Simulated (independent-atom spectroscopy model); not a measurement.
## ZnH₂O₂: neutron scattering length density

Material: ZnH₂O₂, density 3.196 g/cm³ (from a DFT-relaxed cell). Calculated from tabulated bound coherent scattering lengths (real part) and cross sections, with absorption scaled as 1/v; nuclear scattering only.

Wavelength 6 Å, hydrogen as the natural mixture.

- Scattering length density: 1.90 × 10⁻⁶ Å⁻²
- Critical q: 0.00977 Å⁻¹
- Absorption coefficient: 0.115 cm⁻¹
- Incoherent coefficient: 3.11 cm⁻¹
- N × coherent cross section (no crystal structure): 0.310 cm⁻¹
- 1/e length, absorption and incoherent: 3.10 mm
- X-ray scattering length density at Cu Kα (rₑNΣf₁, Henke): 25.4 × 10⁻⁶ Å⁻²
